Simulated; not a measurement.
# Which element?

Cell vectors (Å):

```
4.2433 0.0000 0.0000
0.0000 4.2433 0.0000
0.0000 0.0000 4.2433
```

```csv
atom,a,b,c
Tl,0.0000,0.0000,0.0000
X,0.5000,0.5000,0.5000
```

Theory: r²SCAN, PAW on the program's default frozen-core files (fitted under PBE), scalar-relativistic. k mesh 6×6×6, strains of ±0.008, fixed occupations.

Elastic constants of a crystal by Kohn-Sham DFT: slopes of the stress over finite engineering strains of the given cell, Voigt indices, Cartesian axes as in the cell vectors.

```tsv
index	elastic (GPa)
11	37.1
12	11.7
44	6.6
```

Problem. All X atoms are one element. Which one was computed?

Solution. I; the crystal is TlI (Pm-3m).

Keep in mind: frozen-core PAW files fitted under PBE, their cores solved anew for the functional of the run; no spin-orbit coupling on heavy atoms.

The r2SCAN elastic-constant run behind this (2 atoms in its input) needed 38 s on one thread of Arm Neoverse V2, with a peak memory of 0.54 GiB. The host was shared, and the program was a development build.
